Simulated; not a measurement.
Layered crystal of PbI₂, relaxed:

```
Pb I
1.0
     2.27816    1.31530   14.01081
    -2.27816    1.31530   14.01081
     0.00000   -2.63059   14.01081
Pb I
2 4
Direct
  0.00000 0.00000 0.00000
  0.50000 0.50000 0.50000
  0.12168 0.12168 0.12168
  0.87832 0.87832 0.87832
  0.28833 0.28833 0.28833
  0.71167 0.71167 0.71167
```

Computed with DFT PBE+D3(BJ), scalar-relativistic, plane waves, PAW. Plane waves to 420 eV, a k mesh through Γ of 9×9×9 on the computed 6-atom cell and Gaussian smearing (0.02 eV); no spin polarisation.

Problem. What does it cost to take out one layer and relax it free-standing?

Solution. 12.5 meV/Å² (75 meV/atom). The layer's area changes by -0.1 %. The gap on the mesh goes from 2.20 eV to 2.61 eV. The layer is isolated along c and computed on a 6×6×1 mesh.

Gaps are read on the k meshes alone.

Spin-orbit coupling is left out, which matters for the bands of heavy elements. An odd mesh misses points on the zone edge, so a gap read on it can be too wide.

The reference crystal is a form of PbI2, which isn't its usual structure.

Time and hardware: of two of the runs behind this (PBE+D3(BJ) cell relaxation; inputs of 3 to 6 atoms), the shorter took 33 s of wall time and the longer 5.6 min, on one thread (processor not recorded). The program was a development build.
